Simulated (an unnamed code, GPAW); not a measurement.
Sr2TaGaO6: GLLB-SC, run from Python

These are simulated results from GPAW 26.7.0, not measurements. The cell began as a measured structure and was relaxed with r2SCAN in plane waves (unnamed code). All runs are without spin polarisation.

Space group I4/m (No. 87), tetragonal; a = 5.561 Å, c = 7.927 Å in the conventional setting, 12.26 Å³ an atom. Sr is surrounded by 12 O at 2.64–2.95 Å; Ta is surrounded by 6 O at 1.98 Å; Ga is surrounded by 6 O at 1.98 Å; O is surrounded by 1 Ta at 1.98 Å and 1 Ga at 1.98 Å and 4 Sr at 2.78 Å; O is surrounded by 1 Ga at 1.98 Å and 1 Ta at 1.98 Å and 4 Sr at 2.64–2.95 Å.

GLLB-SC is a model potential. Its fundamental gap is the Kohn-Sham gap plus a derivative discontinuity, which the script evaluates at the band edges among the listed k points. Its total energy isn't variational and serves nothing here.

The script, run.py:

```python
import json
from ase import Atoms
from gpaw import GPAW, PW, FermiDirac

atoms = Atoms(['Sr', 'Sr', 'Ta', 'Ga', 'O', 'O', 'O', 'O', 'O', 'O'],
              cell=[[-2.78064664, 2.78064664, 3.96354779], [2.78064664, -2.78064664, 3.96354779], [2.78064664, 2.78064664, -3.96354779]],
              scaled_positions=[[0.75, 0.25, 0.5], [0.25, 0.75, 0.5], [0.5, 0.5, 0.0], [0.0, 0.0, 0.0], [0.250253225, 0.250253225, 0.0], [0.749746775, 0.749746775, 0.0], [0.22222501, 0.277707395, 0.499932405], [0.277707395, 0.77777499, 0.055482384], [0.77777499, 0.722292605, 0.500067595], [0.722292605, 0.22222501, 0.944517616]],
              pbc=True)
calc = GPAW(mode=PW(400), xc='GLLBSC', kpts={'size': (4, 4, 4), 'gamma': True},
            occupations=FermiDirac(0.02), maxiter=100, legacy_gpaw=True, txt='gpaw.txt')
atoms.calc = calc
res = {'energy': atoms.get_potential_energy(force_consistent=True)}
res['electrons'] = calc.get_number_of_electrons()
res['k'] = calc.get_ibz_k_points().tolist()
res['levels'] = [calc.get_eigenvalues(kpt=i).tolist() for i in range(len(res['k']))]
points = [[0.0, 0.0, 0.0], [0.0, 0.0, 0.5], [0.25, 0.25, 0.25], [0.0, 0.5, 0.0], [0.5, 0.5, -0.5], [0.373045, 0.626955, -0.373045], [-0.373045, 0.373045, 0.373045], [-0.24609, 0.24609, 0.5], [0.5, 0.5, -0.24609], [-0.0625, 0.0625, 0.0]]
bands = calc.fixed_density(kpts=points, symmetry='off', nbands=round(res['electrons']) // 2 + 6, convergence={'bands': -2}, txt='bands.txt')
res['points'] = [bands.get_eigenvalues(kpt=i).tolist() for i in range(len(points))]
homo, lumo = bands.get_homo_lumo()
potential = calc.hamiltonian.xc.response.calculate_discontinuity_potential(homo, lumo)
res['discontinuity'] = bands.hamiltonian.xc.response.calculate_discontinuity(potential)
json.dump(res, open('results.json', 'w'))
print('free energy (eV):', round(res['energy'], 5))
```

Command: `python run.py`.

The log gpaw.txt, trimmed of paths, versions and times, then the last line on the terminal. An iter line gives the energy in eV and the logarithms of the changes of orbitals (plane waves alone) and density (c: converged):

```
___ ___ ___ _ _ _
 |   |   |_  | | | |

 | | | | | . | | | |

 |__ |  _|___|_____|  26.7.0
 |___|_|

Input parameters:
  kpts: {gamma: True,
         size: (4, 4, 4)}
  maxiter: 100
  mode: {ecut: 400.0,
         name: pw}
  occupations: {fixmagmom: False,
                name: fermi-dirac,
                width: 0.02}
  xc: GLLBSC

System changes: positions, numbers, cell, pbc, initial_charges, initial_magmoms

Initialize ...

species:
  Sr:
    name:    Strontium
    Z:       38.0
    valence: 10
    core:    28
    charge:  0.0  # [|e|]
    compensation charges:
      type: gauss
      rc: 0.40  # [Å]
      lmax: 2
    cutoffs:
      filter: 2.39  # [Å]
      core: 1.82  # [Å]
    projectors
    | kind |    occ | energy [eV] | rcut [Å] |

    |------|--------|-------------|----------|

    |   4s |  2.000 |     -40.757 |    1.291 |

    |   5s |  2.000 |      -5.012 |    1.291 |

    |   4p |  6.000 |     -22.709 |    1.291 |

    |    p |        |       4.502 |    1.291 |

    |    d |        |       0.000 |    1.254 |

    Using partial waves for Sr as LCAO basis

  Ta:
    name:    Tantalum
    Z:       73.0
    valence: 13
    core:    60
    charge:  0.0  # [|e|]
    compensation charges:
      type: gauss
      rc: 0.42  # [Å]
      lmax: 2
    cutoffs:
      filter: 2.36  # [Å]
      core: 3.32  # [Å]
    projectors
    | kind |    occ | energy [eV] | rcut [Å] |

    |------|--------|-------------|----------|

    |   5s |  2.000 |     -74.119 |    1.365 |

    |   6s |  2.000 |      -6.720 |    1.365 |

    |   5p |  6.000 |     -40.460 |    1.349 |

    |   6p |  0.000 |      -2.162 |    1.349 |

    |   5d |  3.000 |      -4.595 |    1.307 |

    |    d |        |      22.616 |    1.307 |

    Using partial waves for Ta as LCAO basis

  Ga:
    name:    Gallium
    Z:       31.0
    valence: 3
    core:    28
    charge:  0.0  # [|e|]
    compensation charges:
      type: gauss
      rc: 0.37  # [Å]
      lmax: 2
    cutoffs:
      filter: 2.06  # [Å]
      core: 4.02  # [Å]
    projectors
    | kind |    occ | energy [eV] | rcut [Å] |

    |------|--------|-------------|----------|

    |   4s |  2.000 |      -9.380 |    1.164 |

    |   4p |  1.000 |      -3.146 |    1.164 |

    |    s |        |      17.831 |    1.164 |

    |    p |        |      24.065 |    1.164 |

    |    d |        |       0.000 |    1.164 |

    Using partial waves for Ga as LCAO basis

  O:
    name:    Oxygen
    Z:       8.0
    valence: 6
    core:    2
    charge:  0.0  # [|e|]
    compensation charges:
      type: gauss
      rc: 0.21  # [Å]
      lmax: 2
    cutoffs:
      filter: 1.17  # [Å]
      core: 0.83  # [Å]
    projectors
    | kind |    occ | energy [eV] | rcut [Å] |

    |------|--------|-------------|----------|

    |   2s |  2.000 |     -28.986 |    0.688 |

    |   2p |  4.000 |     -13.358 |    0.598 |

    |    s |        |      -1.774 |    0.688 |

    |    p |        |      13.853 |    0.598 |

    |    d |        |       0.000 |    0.619 |

    Using partial waves for O as LCAO basis

Reference energy: -661981.276925  # eV

Spin-paired calculation

Convergence criteria:
 Maximum [total energy] change in last 3 cyles: 0.0005 eV / valence electron
[... 16 lines left out ...]
64 k-points: 4 x 4 x 4 Monkhorst-Pack grid + [1/8,1/8,1/8]
14 k-points in the irreducible part of the Brillouin zone
       k-points in crystal coordinates                weights
   0:     0.00000000    0.00000000    0.00000000          1/64
   1:     0.25000000   -0.25000000    0.00000000          4/64
   2:     0.25000000   -0.25000000    0.25000000          4/64
   3:     0.25000000    0.00000000    0.00000000          8/64
   4:     0.25000000    0.25000000   -0.25000000          2/64
   5:     0.25000000    0.25000000    0.25000000          2/64
   6:     0.50000000    0.00000000    0.25000000          8/64
   7:     0.50000000    0.00000000    0.50000000          4/64
   8:     0.50000000    0.25000000    0.00000000          8/64
   9:     0.50000000    0.25000000    0.25000000          8/64
          ...
  13:     0.50000000    0.50000000    0.50000000          1/64

Wave functions: Plane wave expansion
  Cutoff energy: 400.000 eV
  Number of coefficients (min, max): 2212, 2237
  Pulay-stress correction: 0.000000 eV/Ang^3 (de/decut=0.000000)
  Using FFTW library
  ScaLapack parameters: grid=1x1, blocksize=None
  Wavefunction extrapolation:
    Improved wavefunction reuse through dual PAW basis

Occupation numbers: Fermi-Dirac:
  width: 0.0200  # eV

Eigensolver
   Davidson(niter=2)

Densities:
  Coarse grid: 27*27*27 grid
  Fine grid: 54*54*54 grid
  Total Charge: 0.000000

Density mixing:
  Method: separate
  Backend: msr1
  Linear mixing parameter: 0.05
  old densities: 10
  Width of damping distribution: 1.1
  Damping of long wavelength oscillations: 20

Hamiltonian:
  XC and Coulomb potentials evaluated on a 54*54*54 grid
  Using the GLLBSC Exchange-Correlation functional
  External potential:
    NoExternalPotential

XC parameters: GLLBSC functional being used consists of
  -----------------------------------------------------------------------
  | Weight | Module     | Description                                   |

  -----------------------------------------------------------------------
  |  1.000 | SCREENING  | GGA_X_PBE_SOL with 2 nearest neighbor stencil |

  |  1.000 | RESPONSE   | eps=0.0500 eV                                 |

  |  1.000 | XC         | GGA_C_PBE_SOL with 2 nearest neighbor stencil |

  -----------------------------------------------------------------------

Total number of cores used: 1

Number of atoms: 10
Number of atomic orbitals: 51
Number of bands in calculation: 48
Number of valence electrons: 72
Bands to converge: occupied

... initialized

Initializing position-dependent things.

Density initialized from atomic densities
Creating initial wave functions:
  48 bands from LCAO basis set
Positions:
   0 Sr     0.000000    2.780647    1.981774    ( 0.0000,  0.0000,  0.0000)
   1 Sr     2.780647    0.000000    1.981774    ( 0.0000,  0.0000,  0.0000)
   2 Ta     0.000000    0.000000    3.963548    ( 0.0000,  0.0000,  0.0000)
   3 Ga     0.000000    0.000000    0.000000    ( 0.0000,  0.0000,  0.0000)
   4 O     -0.000000    0.000000    1.983781    ( 0.0000,  0.0000,  0.0000)
   5 O     -0.000000    0.000000    5.943314    ( 0.0000,  0.0000,  0.0000)
   6 O      1.544412    1.235858    0.000000    ( 0.0000,  0.0000,  0.0000)
   7 O      1.544788   -1.236234    3.963548    ( 0.0000,  0.0000,  0.0000)
   8 O      1.236234    1.544788    3.963548    ( 0.0000,  0.0000,  0.0000)
   9 O      1.235858    4.016881   -0.000000    ( 0.0000,  0.0000,  0.0000)

Unit cell:
           periodic     x           y           z      points  spacing
  1. axis:    yes   -2.780647    2.780647    3.963548    27     0.1686
  2. axis:    yes    2.780647   -2.780647    3.963548    27     0.1686
  3. axis:    yes    2.780647    2.780647   -3.963548    27     0.1456

  Lengths:   5.583342   5.583342   5.583342
  Angles:  120.261088 120.261088  89.548374

Effective grid spacing dv^(1/3) = 0.1840

iter:   1   -89.150965
iter:   2   -87.017728   -1.02  -0.88
iter:   3   -68.012640   -0.04  -0.90
iter:   4   -67.313436   -1.39  -1.12
iter:   5   -67.173464   -1.52  -1.43
iter:   6   -65.705954   -2.71  -1.78
iter:   7   -65.057195   -2.35  -2.11
iter:   8   -65.202315   -3.73  -2.13
iter:   9   -65.353886   -3.47  -2.44
iter:  10   -65.345632   -4.62  -3.45
iter:  11   -65.331761c  -5.50  -3.73
iter:  12   -65.339836c  -6.11  -4.06c
iter:  13   -65.338678c  -6.92  -4.30c
iter:  14   -65.336248c  -6.90  -4.48c
iter:  15   -65.336246c  -7.77c -4.99c

Converged after 15 iterations.

Energy contributions relative to reference atoms: (reference = -661981.276925)

Kinetic:        +39.382737
Potential:      -21.327604
External:        +0.000000
XC:             -82.271503
Entropy (-ST):   -0.000000
Local:           -1.119876
SIC:             +0.000000
--------------------------
Free energy:    -65.336246
Extrapolated:   -65.336246

GLLBSC response reference energy: 3.93086 eV (from HOMO)

Showing only first 2 kpts
 Kpt  Band  Eigenvalues  Occupancy
  0    34      3.93072    2.00000
  0    35      3.93101    2.00000
  0    36      9.15970    0.00000
  0    37      9.16258    0.00000

  1    34      3.48942    2.00000
  1    35      3.91265    2.00000
  1    36      9.24711    0.00000
  1    37      9.58092    0.00000

Fermi level: 5.16902

Gap: 5.229 eV
Transition (v -> c):
  (s=0, k=0, n=35, [0.00, 0.00, 0.00]) -> (s=0, k=0, n=36, [0.00, 0.00, 0.00])
No difference between direct/indirect transitions

free energy (eV): -65.33625
```

The gap in the log is over the mesh alone; results.json adds the listed points. GLLB-SC gives a gap of 6.69 eV (5.219 eV Kohn-Sham over the listed points plus 1.467 eV discontinuity). On the same cell, plane-wave PBE (unnamed code, 6×6×6 k points and the special points) gives a gap of 4.16 eV and r2SCAN a gap of 4.61 eV; on shared hosts these took about 15 and 31 core-seconds on the 10-atom cell. Spin-orbit coupling, left out in all these runs, can cut or reorder the gap by tenths of an eV, up to about 1 eV with Pb or Bi.

No spin-orbit coupling is included; it can move band edges with weight on the heavy atoms by tenths of an eV.
